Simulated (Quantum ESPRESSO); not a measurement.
# MoP (P-6m2) in Quantum ESPRESSO: single point with BP86+D3M(BJ)

Aim: the single point of MoP with BP86+D3M(BJ).

Everything below comes from runs of Quantum ESPRESSO 7.5. Logs are shortened: lines on timing, memory, paths and dates and some standing lists are left out, and cuts for length are marked.

## Step 1: The cell of the first run

Symmetry: P-6m2, No. 187, hexagonal system. The conventional cell has a = 3.265 Å, b = 3.265 Å, c = 3.233 Å, α = 90.00°, β = 90.00°, γ = 120.00°. Around Mo (site symmetry -6m2) lie 6 P at 2.48 Å. Around P (site symmetry -6m2) lie 6 Mo at 2.48 Å.

## Step 2: Single point, BP86+D3M(BJ) (volume scaled by 1.04)

pw.in reads:

```
&CONTROL
  calculation = 'scf'
  prefix = 'pwscf'
  outdir = './tmp'
  pseudo_dir = './pseudo'
  tprnfor = .true.
  tstress = .true.
  disk_io = 'nowf'
/
&SYSTEM
  ibrav = 0
  nat = 2
  ntyp = 2
  ecutwfc = 80
  nbnd = 16
  input_dft = 'bp'
  occupations = 'smearing'
  smearing = 'fd'
  degauss = 0.00367493
  vdw_corr = 'grimme-d3'
  dftd3_version = 6
/
&ELECTRONS
  conv_thr = 4d-10
  electron_maxstep = 120
  mixing_beta = 0.5
/
ATOMIC_SPECIES
Mo    95.9500 Mo.upf
P     30.9738 P.upf
CELL_PARAMETERS angstrom
   3.2654127585    0.0000000000    0.0000000000
  -1.6327063793    2.8279304027    0.0000000000
   0.0000000000    0.0000000000    3.2329916576
ATOMIC_POSITIONS crystal
Mo     0.0000000000    0.0000000000    0.0000000000
P      0.3333333333    0.6666666667    0.5000000000
K_POINTS automatic
10 10 8 0 0 0
```

Potentials or basis: PseudoDojo 0.4 SR PBE stringent.

Run with:

```console
$ OMP_NUM_THREADS=1 pw.x -in pw.in > pw.out
```

pw.out:

```text
This program is part of the open-source Quantum ESPRESSO suite
     for quantum simulation of materials; please cite
         "P. Giannozzi et al., J. Phys.:Condens. Matter 21 395502 (2009);
         "P. Giannozzi et al., J. Phys.:Condens. Matter 29 465901 (2017);
         "P. Giannozzi et al., J. Chem. Phys. 152 154105 (2020);
     in publications or presentations arising from this work. More details at

     IMPORTANT: XC functional enforced from input :
     Exchange-correlation= BP
                           (   1   1   1   1   0   0   0)
     Any further DFT definition will be discarded
     Please, verify this is what you really want

     Message from routine setup:
     using ibrav=0 with symmetry is DISCOURAGED, use correct ibrav instead

     G-vector sticks info
     --------------------
     sticks:   dense  smooth     PW     G-vecs:    dense   smooth      PW
     Sum         847     847    253                19505    19505    3187

     Using Slab Decomposition

     bravais-lattice index     =            0
     lattice parameter (alat)  =       6.1707  a.u.
     unit-cell volume          =     201.4689 (a.u.)^3
     number of atoms/cell      =            2
     number of atomic types    =            2
     number of electrons       =        19.00
     number of Kohn-Sham states=           16
     kinetic-energy cutoff     =      80.0000  Ry
     charge density cutoff     =     320.0000  Ry
     scf convergence threshold =      4.0E-10
     mixing beta               =       0.5000
     number of iterations used =            8  plain     mixing
     Exchange-correlation= BP
                           (   1   1   1   1   0   0   0)

     celldm(1)=   6.170736  celldm(2)=   0.000000  celldm(3)=   0.000000
     celldm(4)=   0.000000  celldm(5)=   0.000000  celldm(6)=   0.000000

     crystal axes: (cart. coord. in units of alat)
               a(1) = (   1.000000   0.000000   0.000000 )
               a(2) = (  -0.500000   0.866025   0.000000 )
               a(3) = (   0.000000   0.000000   0.990071 )

     reciprocal axes: (cart. coord. in units 2 pi/alat)
               b(1) = (  1.000000  0.577350 -0.000000 )
               b(2) = (  0.000000  1.154701  0.000000 )
               b(3) = (  0.000000 -0.000000  1.010028 )

     PseudoPot. # 1 for Mo read from file:
     Mo.upf
     Pseudo is Norm-conserving + core correction, Zval = 14.0
     Generated using ONCVPSP code by D. R. Hamann
     Using radial grid of 1640 points,  6 beta functions with:
                l(1) =   0
                l(2) =   0
                l(3) =   1
                l(4) =   1
                l(5) =   2
                l(6) =   2

     PseudoPot. # 2 for P  read from file:
     P.upf
     Pseudo is Norm-conserving + core correction, Zval =  5.0
     Generated using ONCVPSP code by D. R. Hamann
     Using radial grid of 1298 points,  6 beta functions with:
                l(1) =   0
                l(2) =   0
                l(3) =   1
                l(4) =   1
                l(5) =   2
                l(6) =   2

     atomic species   valence    mass     pseudopotential
     Mo               14.00    95.95000     Mo( 1.00)
     P                 5.00    30.97380     P ( 1.00)

     12 Sym. Ops. (no inversion) found

   Cartesian axes

     site n.     atom                  positions (alat units)
         1        Mo     tau(   1) = (   0.0000000   0.0000000   0.0000000  )
         2        P      tau(   2) = (  -0.0000000   0.5773503   0.4950357  )

     --------------------------------------------
     DFT-D3 Dispersion Correction (3-body terms):
     --------------------------------------------
       Reference C6 values for interpolation:

         atom   Coordination number   C6
         P          0.000           383.38
         P          0.995           361.25
         P          2.010           351.11
         P          2.986           303.38
         Mo         0.000          1691.79
         Mo         1.942          1004.01
         Mo        11.056           674.22

       Values used:

         atom   Coordination number  R0_AB[au]  C6      C8
         Mo        10.713            3.547    674.21  77634.20
         P          7.474            3.309    303.38  16807.02

         Molecular C6 ( Ry / a.u.^6 ) =      1880.40

     number of k points=    70  Fermi-Dirac smearing, width (Ry)=  0.0037
                       cart. coord. in units 2pi/alat
        k(    1) = (   0.0000000   0.0000000   0.0000000), wk =   0.0025000
        k(    2) = (   0.0000000   0.0000000   0.1262535), wk =   0.0050000
        k(    3) = (   0.0000000   0.0000000   0.2525071), wk =   0.0050000
        k(    4) = (   0.0000000   0.0000000   0.3787606), wk =   0.0050000
        k(    5) = (   0.0000000   0.0000000  -0.5050141), wk =   0.0025000
        k(    6) = (   0.0000000   0.1154701   0.0000000), wk =   0.0150000
[... 62 lines left out ...]
        k(   69) = (   0.3000000   0.5196152   0.3787606), wk =   0.0300000
        k(   70) = (   0.3000000   0.5196152  -0.5050141), wk =   0.0150000

     Dense  grid:    19505 G-vectors     FFT dimensions: (  36,  36,  36)

     Initial potential from superposition of free atoms

     starting charge      18.9984, renormalised to      19.0000
     Starting wfcs are   14 randomized atomic wfcs +    2 random wfcs

     Self-consistent Calculation

     iteration #  1     ecut=    80.00 Ry     beta= 0.50
     Davidson diagonalization with overlap
     ethr =  1.00E-02,  avg # of iterations =  4.6

     total energy              =    -154.62439882 Ry
     estimated scf accuracy    <       0.27902738 Ry

     iteration #  2     ecut=    80.00 Ry     beta= 0.50
     Davidson diagonalization with overlap
     ethr =  1.47E-03,  avg # of iterations =  2.0

     total energy              =    -154.69615581 Ry
     estimated scf accuracy    <       0.18284401 Ry

     iteration #  3     ecut=    80.00 Ry     beta= 0.50
     Davidson diagonalization with overlap
     ethr =  9.62E-04,  avg # of iterations =  1.2

     total energy              =    -154.73067803 Ry
     estimated scf accuracy    <       0.00327918 Ry

     iteration #  4     ecut=    80.00 Ry     beta= 0.50
     Davidson diagonalization with overlap
     ethr =  1.73E-05,  avg # of iterations =  4.8

     total energy              =    -154.73123158 Ry
     estimated scf accuracy    <       0.00010191 Ry

     iteration #  5     ecut=    80.00 Ry     beta= 0.50
     Davidson diagonalization with overlap
     ethr =  5.36E-07,  avg # of iterations =  3.6
[... 8 lines left out ...]
     total energy              =    -154.73125834 Ry
     estimated scf accuracy    <       0.00000104 Ry

     iteration #  7     ecut=    80.00 Ry     beta= 0.50
     Davidson diagonalization with overlap
     ethr =  5.45E-09,  avg # of iterations =  2.1

     total energy              =    -154.73125857 Ry
     estimated scf accuracy    <       0.00000001 Ry

     iteration #  8     ecut=    80.00 Ry     beta= 0.50
     Davidson diagonalization with overlap
     ethr =  5.93E-11,  avg # of iterations =  3.7

     total energy              =    -154.73125857 Ry
     estimated scf accuracy    <          7.9E-10 Ry

     iteration #  9     ecut=    80.00 Ry     beta= 0.50
     Davidson diagonalization with overlap
     ethr =  4.14E-12,  avg # of iterations =  2.0

     End of self-consistent calculation

          k = 0.0000 0.0000 0.0000 (  2435 PWs)   bands (ev):

   -44.6619 -18.8164 -18.6079 -18.6079   2.9169  12.6437  13.3908  13.3908
    15.8190  16.7920  16.7920  20.4862  20.4862  22.0430  25.2715  25.4119

          k = 0.0000 0.0000 0.1263 (  2465 PWs)   bands (ev):

   -44.6594 -18.8538 -18.6047 -18.6047   3.1538  12.2849  13.5014  13.5014
    15.7720  16.2608  16.2608  20.8204  20.8204  22.2815  25.3154  25.3154

          k = 0.0000 0.0000 0.2525 (  2429 PWs)   bands (ev):

   -44.6535 -18.9431 -18.5969 -18.5969   3.8099  11.1294  13.7730  13.7730
    15.4123  15.4123  16.2362  20.6256  20.6256  22.8448  26.2386  26.2386

          k = 0.0000 0.0000 0.3788 (  2436 PWs)   bands (ev):

   -44.6476 -19.0311 -18.5890 -18.5890   4.6843   9.7174  13.9557  13.9557
    14.9834  14.9834  17.2059  19.8307  19.8307  23.6149  26.5742  28.3466

          k = 0.0000 0.0000-0.5050 (  2406 PWs)   bands (ev):

   -44.6451 -19.0671 -18.5858 -18.5858   5.1944   8.9969  13.9331  13.9331
    14.9834  14.9834  17.7704  19.4278  19.4278  24.3680  25.1922  29.7525

          k = 0.0000 0.1155 0.0000 (  2453 PWs)   bands (ev):

   -44.6593 -18.8126 -18.6365 -18.6145   3.0900  12.5055  13.2832  13.5386
    15.0169  16.7238  17.7306  19.7797  20.1612  22.6761  24.7913  25.9885
[... 76 lines left out ...]
          k = 0.0000 0.4619 0.1263 (  2440 PWs)   bands (ev):

   -44.6352 -18.8677 -18.8144 -18.6662   5.1285  10.0439  12.4089  13.8437
    14.2780  16.7357  18.3430  18.8678  20.1144  23.9163  24.6119  27.6230

          k = 0.0000 0.4619 0.2525 (  2437 PWs)   bands (ev):

   -44.6295 -18.8961 -18.8536 -18.6576   5.3335  10.1961  12.0651  13.2980
    14.5565  17.1628  17.8690  19.9724  20.1722  22.9906  25.1815  27.8902

          k = 0.0000 0.4619 0.3788 (  2433 PWs)   bands (ev):

   -44.6239 -18.9759 -18.8403 -18.6489   5.5109  10.4083  11.8593  12.6401
    15.0127  17.3882  17.8035  20.0628  21.6791  22.0584  24.2839  26.4195

          k = 0.0000 0.4619-0.5050 (  2446 PWs)   bands (ev):

   -44.6215 -19.0087 -18.8347 -18.6453   5.5742  10.5805  11.6917  12.4116
    15.1226  17.4672  18.2787  19.5846  22.2618  22.5787  23.2909  25.4023

          k = 0.0000-0.5774 0.0000 (  2448 PWs)   bands (ev):

   -44.6349 -18.9005 -18.7768 -18.6763   5.3941   9.5770  12.7616  13.0750
    15.2881  16.1433  18.1742  18.7410  21.0370  22.6200  24.7716  27.9519

          k = 0.0000-0.5774 0.1263 (  2444 PWs)   bands (ev):

   -44.6326 -18.8947 -18.8104 -18.6727   5.4513   9.6545  12.2983  13.7953
    14.2797  17.1000  18.4981  18.4996  20.3481  23.2830  24.8519  27.4384

          k = 0.0000-0.5774 0.2525 (  2438 PWs)   bands (ev):

   -44.6270 -18.8909 -18.8803 -18.6640   5.5592   9.8771  12.0314  13.2170
    14.7046  17.6569  17.8824  19.8060  19.9544  22.8716  24.9525  27.5927

          k = 0.0000-0.5774 0.3788 (  2442 PWs)   bands (ev):

   -44.6213 -18.9699 -18.8663 -18.6552   5.6200  10.2846  11.7672  12.5316
    15.3848  17.8336  17.8354  19.9163  21.5705  21.9489  23.5065  26.1834

          k = 0.0000-0.5774-0.5050 (  2440 PWs)   bands (ev):

   -44.6190 -19.0025 -18.8604 -18.6516   5.6307  10.6583  11.4433  12.2962
    15.5993  17.8866  18.2607  19.8976  21.3607  22.7260  22.8690  24.7474

          k = 0.1000 0.1732 0.0000 (  2447 PWs)   bands (ev):

   -44.6547 -18.8058 -18.6858 -18.6284   3.4224  12.0490  13.3524  13.7879
    14.3151  16.5707  18.7165  18.9381  19.6115  23.6677  24.6174  26.8569

          k = 0.1000 0.1732 0.1263 (  2435 PWs)   bands (ev):

   -44.6522 -18.8423 -18.6817 -18.6251   3.6305  12.1214  12.9137  13.7063
    14.4221  16.0577  18.1586  19.5565  20.2124  23.9251  24.6599  26.3973

          k = 0.1000 0.1732 0.2525 (  2429 PWs)   bands (ev):

   -44.6464 -18.9292 -18.6721 -18.6170   4.1946  11.3467  12.7635  13.6736
    14.6608  15.4749  17.5252  19.9256  20.8452  24.6386  24.7366  26.3196

          k = 0.1000 0.1732 0.3788 (  2427 PWs)   bands (ev):

   -44.6405 -19.0148 -18.6626 -18.6088   4.9058  10.1153  13.1089  13.5161
    14.6189  15.4925  17.6383  19.3528  20.7069  25.1370  26.2277  26.6088

          k = 0.1000 0.1732-0.5050 (  2424 PWs)   bands (ev):

   -44.6381 -19.0499 -18.6587 -18.6054   5.2852   9.5468  13.1645  13.5164
    14.5554  15.5833  17.9748  18.9496  20.4772  25.6070  25.9164  27.7690

          k = 0.1000 0.2887 0.0000 (  2440 PWs)   bands (ev):
[... 154 lines left out ...]
          k = 0.3000 0.5196 0.1263 (  2434 PWs)   bands (ev):

   -44.6297 -18.8349 -18.8057 -18.7722   5.7432  10.4624  11.4925  12.5595
    14.9965  16.8646  17.5182  17.9943  22.2056  25.6066  25.7408  27.4645

          k = 0.3000 0.5196 0.2525 (  2436 PWs)   bands (ev):

   -44.6241 -18.8851 -18.8218 -18.7616   5.7896  10.6388  11.5513  11.9112
    15.0193  17.6602  18.3140  18.8967  21.2811  23.5561  25.2582  27.4080

          k = 0.3000 0.5196 0.3788 (  2422 PWs)   bands (ev):

   -44.6185 -18.9634 -18.8087 -18.7508   5.8270  10.2533  11.2289  12.7369
    15.1948  17.9755  19.2042  19.7541  20.9205  21.7578  23.4900  26.7269

          k = 0.3000 0.5196-0.5050 (  2438 PWs)   bands (ev):

   -44.6162 -18.9956 -18.8033 -18.7464   5.8396  10.0945  11.0303  13.3440
    15.2655  18.0452  19.5277  19.8993  20.9037  21.9565  21.9724  26.3782

     the Fermi energy is    16.5403 ev

!    total energy              =    -154.73125857 Ry
     estimated scf accuracy    <          1.8E-10 Ry
     smearing contrib. (-TS)   =      -0.00034372 Ry
     internal energy E=F+TS    =    -154.73091486 Ry

     The total energy is F=E-TS. E is the sum of the following terms:
     one-electron contribution =     -30.37222849 Ry
     hartree contribution      =      25.52072191 Ry
     xc contribution           =     -25.02612435 Ry
     ewald contribution        =    -124.77567804 Ry
     DFT-D3 Dispersion         =      -0.07760588 Ry

     convergence has been achieved in   9 iterations

     Forces acting on atoms (cartesian axes, Ry/au):

     atom    1 type  1   force =     0.00000000    0.00000000    0.00000000
     atom    2 type  2   force =    -0.00000000   -0.00000000    0.00000000

     Total force =     0.000000     Total SCF correction =     0.000000

     Computing stress (Cartesian axis) and pressure

          total   stress  (Ry/bohr**3)                   (kbar)     P=      -88.22
  -0.00052538  -0.00000000   0.00000000          -77.29       -0.00        0.00
  -0.00000000  -0.00052538   0.00000000           -0.00      -77.29        0.00
   0.00000000   0.00000000  -0.00074829            0.00        0.00     -110.08

=------------------------------------------------------------------------------=
   JOB DONE.
=------------------------------------------------------------------------------=
```

Wall time 24 s (1 thread of Intel Xeon at 2.80GHz (Skylake/Cascade Lake), shared host); peak memory 0.09 GiB.

Results:

| Quantity | Value |
| --- | --- |
| Free energy | -2105.2260 eV |
| Pressure | -8.8 GPa |
| Band gap on the k mesh | none (metal or under the smearing width) |

Stress tensor (GPa, compression positive):
```
 -7.73   0.00   0.00
  0.00  -7.73   0.00
  0.00   0.00 -11.01
```

Caveat: the potentials were made for another functional, which shifts forces and pressure; pairwise dispersion overbinds metals, which lowers pressure and volume.
